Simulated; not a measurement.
# Ge: equation of state with PBE

The system is Ge.

```
Ge
1.0
     0.00000    2.82891    2.82891
     2.82891    0.00000    2.82891
     2.82891    2.82891    0.00000
Ge
2
Direct
  0.75000 0.75000 0.75000
  0.50000 0.50000 0.50000
```

```
Program             : unnamed code
Task                : equation of state
Functional          : PBE
Potentials or basis : built-in PAW
Cutoff              : 420 eV
Density cutoff      : 1680 eV
k mesh              : 8 × 8 × 8
Occupations         : fermi-dirac, width 0.05 eV
Spin                : spin-orbit coupling, no magnetisation
```

```json
{"Equilibrium volume": "23.91 Å³/atom (rough: see the caveat)", "Bulk modulus": "58 GPa (rough)"}
```

Energy against volume, from the lowest point:
```
volume (Å³/atom)  energy (meV/atom)
          21.281              65.77
          21.733              43.27
          22.186              26.13
          22.639              13.68
          23.092               5.41
          23.545               0.98
          23.997               0.00
```

All runs of the series together: 80 s on 2 threads of Intel(R) Xeon(R) Processor @ 2.50GHz (Skylake/Cascade Lake), on a shared host.

Caveat: the minimum lies near or beyond the end of the volumes run.
